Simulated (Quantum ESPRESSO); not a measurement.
Runs of Quantum ESPRESSO 7.5 on As. It takes space group R-3m (No. 166, trigonal). Conventional cell: a = 3.762 Å, b = 3.762 Å, c = 10.542 Å, α = 90.00°, β = 90.00°, γ = 120.00°. As (site symmetry 3m) has 3 As at 2.51 Å as nearest neighbours. 

| share of exact exchange | gap on the mesh (eV) |
| --- | --- |
| 0.25 | (a) |
| 0.35 | 1.25 |
| 0.1 | (b) |
| 0.15 | 0.64 |
| 0.05 | 0.26 |

Alike in all rows: task single point; level PBE0; potentials or basis SG15 PBE 1.2; no spin polarisation; cell as given; k mesh 4 × 4 × 4; cutoff (eV) 952; smearing fermi-dirac 0.05 eV; the mesh is coarse, so values aren't converged.

Estimate the missing entries.

(a) 0.97; (b) 0.45.

Caveats: all runs use coarse meshes.

A k mesh can miss the band edges, and the runs leave out spin-orbit coupling on As.

Runs at the PBE level aren't shown here.

Run times: 5 timed runs behind this (PBE0 single point; inputs of 2 atoms) needed 2 to 2.9 min of wall time each (median 2.4 min), on 2 MPI ranks of Arm Neoverse V2. The hosts were shared with other jobs.
